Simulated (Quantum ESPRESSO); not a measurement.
The system is BaO2.

```xyz
3
Lattice="-1.9008 1.9008 3.3893 1.9008 -1.9008 3.3893 1.9008 1.9008 -3.3893" Properties=species:S:1:pos:R:3 pbc="T T T"
Ba    0.0000    0.0000    0.0000
O     0.0000    0.0000    4.1302
O     0.0000    0.0000    2.6484
```

Base run:

| Quantity | Value |
| --- | --- |
| Program | Quantum ESPRESSO 7.5 |
| Functional | PBEsol |
| Potentials or basis | GBRV 1.5 PBEsol |
| Cutoff | 612 eV |
| Density cutoff | 4898 eV |
| k mesh | 10 × 10 × 10 |
| Occupations | fermi-dirac, width 0.05 eV |
| Spin | no spin polarisation |

Its results: band gap on the k mesh 2.09 eV, direct; pressure -0.3 GPa; largest force 0.087 eV/Å.

Problem. The run is repeated on the same cell with these changes: functional from PBEsol to LDA; potentials or basis from GBRV 1.5 PBEsol to GBRV 1.5 LDA. What comes out?

Solution. Band gap on the k mesh 2.03 eV, direct; pressure -3.6 GPa; largest force 0.324 eV/Å.

Caveats: spin-orbit coupling is left out, which moves the levels of the heavy elements; some levels on the path didn't converge (some runs).

Wall time of the runs with 3 atoms in the input: LDA band structure, 50 s; PBEsol band structure, 54 s. They ran on 2 MPI ranks of Intel Xeon Platinum 8375C (Ice Lake). The times give a sense of scale, and aren't a controlled comparison. The hosts were shared with other jobs.
